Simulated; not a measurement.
An input and the part of its output that reports the observables at the nuclei.

The start is a COD entry.

```yaml
crystal:
  lattice:
    - [6.4304001054, 0.0, 0.0]
    - [-3.2152000527, 5.5688898478, 0.0]
    - [0.0, 0.0, 6.8466]
  atoms:
    - { symbol: B, position: [0.3333333333, 0.6666666667, 0.25] }
    - { symbol: B, position: [0.6666666667, 0.3333333333, 0.75] }
    - { symbol: Br, position: [0.04715, 0.36314, 0.25] }
    - { symbol: Br, position: [0.68401, 0.04715, 0.75] }
    - { symbol: Br, position: [0.63686, 0.68401, 0.25] }
    - { symbol: Br, position: [0.95285, 0.63686, 0.75] }
    - { symbol: Br, position: [0.31599, 0.95285, 0.25] }
    - { symbol: Br, position: [0.36314, 0.31599, 0.75] }
kpoints:
  mp_grid: { grid: [6, 6, 5] }
scf:
  occupations: { method: fermi_dirac, width: 0.01 }
hamiltonian:
  xc: pbe
  pseudopotentials: { kind: paw }
output:
  forces: true
  stress: true
  populations: true
  efg:
    quadrupole_moments_barn: { B: 0.04059, Br: 0.2579 }
    contact_densities: true
relax:
  f_tol: 0.02
  max_steps: 60
```

```sh
dft run input.yaml --threads 1 --pin off --max-ram 3072MiB --backend cpu --events-out ev --progress --plain --runs-dir out
```

The run relaxes the ions first, and the block belongs to the relaxed positions.

Of the output, the block on the nuclei alone is shown; the set-up, the SCF iterations, energies, forces and stress are cut.

```
--- PAW observables at the nuclei: V_zz in 10²¹ V/m², potentials from the cell's mean, atoms counted from 1 ---
  atom   1  B  V_zz =    +2.107771   η = 0.0000   by run symmetry: allowed   C_q = +2.0687 MHz
            electrostatic potential = -317.187763 V   contact ρ = 486.821613 e/Å³
  atom   2  B  V_zz =    +2.107771   η = 0.0000   by run symmetry: allowed   C_q = +2.0687 MHz
            electrostatic potential = -317.187763 V   contact ρ = 486.821613 e/Å³
  atom   3  Br V_zz =   +46.632256   η = 0.5103   by run symmetry: allowed   C_q = +290.7985 MHz
            electrostatic potential = -4903.477293 V   contact ρ = 293244.560140 e/Å³
  atom   4  Br V_zz =   +46.632256   η = 0.5103   by run symmetry: allowed   C_q = +290.7985 MHz
            electrostatic potential = -4903.477293 V   contact ρ = 293244.560143 e/Å³
  atom   5  Br V_zz =   +46.632256   η = 0.5103   by run symmetry: allowed   C_q = +290.7985 MHz
            electrostatic potential = -4903.477293 V   contact ρ = 293244.560140 e/Å³
  atom   6  Br V_zz =   +46.632256   η = 0.5103   by run symmetry: allowed   C_q = +290.7985 MHz
            electrostatic potential = -4903.477293 V   contact ρ = 293244.560140 e/Å³
  atom   7  Br V_zz =   +46.632256   η = 0.5103   by run symmetry: allowed   C_q = +290.7985 MHz
            electrostatic potential = -4903.477293 V   contact ρ = 293244.560143 e/Å³
  atom   8  Br V_zz =   +46.632256   η = 0.5103   by run symmetry: allowed   C_q = +290.7985 MHz
            electrostatic potential = -4903.477293 V   contact ρ = 293244.560140 e/Å³
```

The relaxation (3 steps) took 24 s of wall time (24 s of CPU time) and 0.51 GiB at its peak, on 1 thread of Arm Neoverse V2 (aarch64; 8 cores open to the job, memory cap 3.0 GiB, no GPU), a shared host with a load of 0.3 a core.
